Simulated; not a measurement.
The cell is COD entry 1523308, as deposited and not checked against the literature; nothing was relaxed.

An input for YPb3: DFT, PBE, all-electron LAPW, scalar-relativistic.

```yaml
crystal:
  lattice:
    - [4.823, 0.0, 0.0]
    - [0.0, 4.823, 0.0]
    - [0.0, 0.0, 4.823]
  atoms:
    - { symbol: "Y", position: [0.0, 0.0, 0.0] }
    - { symbol: Pb, position: [0.0, 0.5, 0.5] }
    - { symbol: Pb, position: [0.5, 0.0, 0.5] }
    - { symbol: Pb, position: [0.5, 0.5, 0.0] }
kpoints:
  mp_grid: { grid: [7, 7, 7] }
  band_path:
    path:
      - [0.0, 0.0, 0.0]
      - [0.0, 0.5, 0.0]
      - [0.5, 0.5, 0.0]
      - [0.0, 0.0, 0.0]
      - [0.5, 0.5, 0.5]
      - [0.0, 0.5, 0.0]
      - [0.5, 0.5, 0.5]
      - [0.5, 0.5, 0.0]
    npoints: 8
scf:
  occupations: { method: fermi_dirac, width: 0.03 }
hamiltonian:
  xc: pbe
  pseudopotentials: { kind: all_electron, lapw: { basis_error: 0.0005 } }
output:
  forces: true
  stress: true
  eigenvalues: true
  populations: true
  dos: { projected: true, de: 0.2, e_range: [-14, 8] }
```

Set-up and iterations as logged by the program (the results part is left out, to be predicted):

```
Y: projections on atomic orbitals take those of the free atom 1s2 2s2 2p6 3s2 3p6 3d10 4s2 4p6 4d1 5s2, of charge +0.00 (hamiltonian.pseudopotentials.projection_atoms)
Pb: projections on atomic orbitals take those of the free atom 1s2 2s2 2p6 3s2 3p6 3d10 4s2 4p6 4d10 4f14 5s2 5p6 5d10 6s2 6p2, of charge +0.00 (hamiltonian.pseudopotentials.projection_atoms)
LAPW: plane waves up to 6.841 Å⁻¹, error target 5.0e-4 eV per atom; small_component_spin mean_spin; Y in spheres of 1.705 Å, 21 of its electrons in bands, Dirac shells []; Pb in spheres of 1.705 Å, 36 of its electrons in bands, Dirac shells []
Engine: dft
Pseudopotentials: kind: all_electron
Pseudopotential: Y, LAPW, valence charge 21, Koelling and Harmon's equation, gaussian nucleus
Pseudopotential: Pb, LAPW, valence charge 36, Koelling and Harmon's equation, gaussian nucleus
Functional definition: PBE
  parameter kappa = 0.804
  parameter beta = 0.06672455060314922
  exchange = pbe_x(kappa = kappa, mu = beta*pi^2/3)
  correlation = pbe_c(beta = beta)
Crystal: 4 atoms, lattice volume = 112.189 Å³
Basis set: ecut = 178.30669324347696 eV, 619 PW (Γ), exchange–correlation at level 2
Bands: 78, of which v1, the nominal top of the filled ones, is band 65 counted from 1 (64 counted from 0)
Symmetry: 48 space group operations
Space group: Pm-3m (ITA 221), of the structure as read, at distance tolerance 4.8e-5 Å
k-points: 20 of 343
Non-local potential: Y, projectors of the file, none
Non-local potential: Pb, projectors of the file, none
Initial density: superposition of atomic densities (chi_scale 0.1, normalization cell, long waves kept (reshape's long-wave potential 0.00 eV rms))
Initial wavefunctions: plane waves of lowest kinetic energy (no species holds an atomic orbital)
Functional: x = pbe(κ = 0.804, μ = 0.2195149727645171), c = pbe(β = 0.06672455060314922)
iter 1 solved again at ethr=9.58e-5 eV; its pass at ethr=1.00e-1 eV (dr2=1.24e-1 eV) is discarded
SCF iter   1: F=—  HF=-1796320.399887 eV  |F-HF|=—  |Δ(HF+E_count)|=         —  Δρ=8.09e-3  dr2=1.24e-1  ethr=9.58e-5  ⟨swp⟩=3.0  Hψ=9658  notcnv=0
SCF iter   2: F=—  HF=-1796320.299217 eV  |F-HF|=—  |Δ(HF+E_count)|=   1.01e-1  Δρ=5.80e-3  dr2=7.30e-2  ethr=9.58e-5  ⟨swp⟩=2.0  Hψ=4895  notcnv=0
SCF iter   3: F=—  HF=-1796320.287491 eV  |F-HF|=—  |Δ(HF+E_count)|=   1.17e-2  Δρ=3.73e-3  dr2=3.34e-2  ethr=5.66e-5  ⟨swp⟩=2.0  Hψ=4664  notcnv=0
SCF iter   4: F=—  HF=-1796320.285071 eV  |F-HF|=—  |Δ(HF+E_count)|=   2.42e-3  Δρ=2.15e-3  dr2=1.25e-2  ethr=2.59e-5  ⟨swp⟩=2.0  Hψ=4482  notcnv=0
iter 5 solved again at ethr=6.49e-7 eV; its pass at ethr=9.69e-6 eV (dr2=8.38e-4 eV) is discarded
SCF iter   5: F=—  HF=-1796320.284033 eV  |F-HF|=—  |Δ(HF+E_count)|=         —  Δρ=6.07e-4  dr2=8.37e-4  ethr=6.49e-7  ⟨swp⟩=2.0  Hψ=7747  notcnv=0
the basis was enlarged: its passes take 310.2 KiB over the memory plan, 1 of 1 planned eigensolver slots
SCF iter   6: F=—  HF=-1796320.283925 eV  |F-HF|=—  |Δ(HF+E_count)|=   1.08e-4  Δρ=2.89e-4  dr2=1.81e-4  ethr=6.49e-7  ⟨swp⟩=2.0  Hψ=4653  notcnv=0
SCF iter   7: F=—  HF=-1796320.283889 eV  |F-HF|=—  |Δ(HF+E_count)|=   3.66e-5  Δρ=1.90e-4  dr2=5.62e-5  ethr=1.40e-7  ⟨swp⟩=2.0  Hψ=4655  notcnv=0
SCF iter   8: F=—  HF=-1796320.283912 eV  |F-HF|=—  |Δ(HF+E_count)|=   2.36e-5  Δρ=6.59e-5  dr2=1.91e-5  ethr=4.36e-8  ⟨swp⟩=2.8  Hψ=4677  notcnv=0
SCF iter   9: F=—  HF=-1796320.283907 eV  |F-HF|=—  |Δ(HF+E_count)|=   4.89e-6  Δρ=2.34e-5  dr2=2.24e-6  ethr=1.48e-8  ⟨swp⟩=2.0  Hψ=4653  notcnv=0
SCF iter  10: F=—  HF=-1796320.283907 eV  |F-HF|=—  |Δ(HF+E_count)|=   2.71e-7  Δρ=1.27e-5  dr2=6.91e-7  ethr=1.74e-9  ⟨swp⟩=2.0  Hψ=4653  notcnv=0
SCF iter  11: F=-1796320.283907 eV  HF=-1796320.283907 eV  |F-HF|=1.16e-7  |Δ(HF+E_count)|=   1.42e-7  Δρ=4.22e-6  dr2=5.00e-8  ethr=5.36e-10  ⟨swp⟩=2.0  Hψ=4653  notcnv=0
```

Spin polarisation is left out, and whether a magnetic state lies lower isn't shown here.

What pressure will this run report?

2.46 GPa (positive in compression).

Is there a band gap?

none: with an odd electron count and no spin polarisation the bands can't all be full, a metal in this set-up (spin order or a larger cell could open a gap).

Run time: the run behind this (4 atoms in its input) took 51 s on one thread (processor not recorded). The program was a development build.
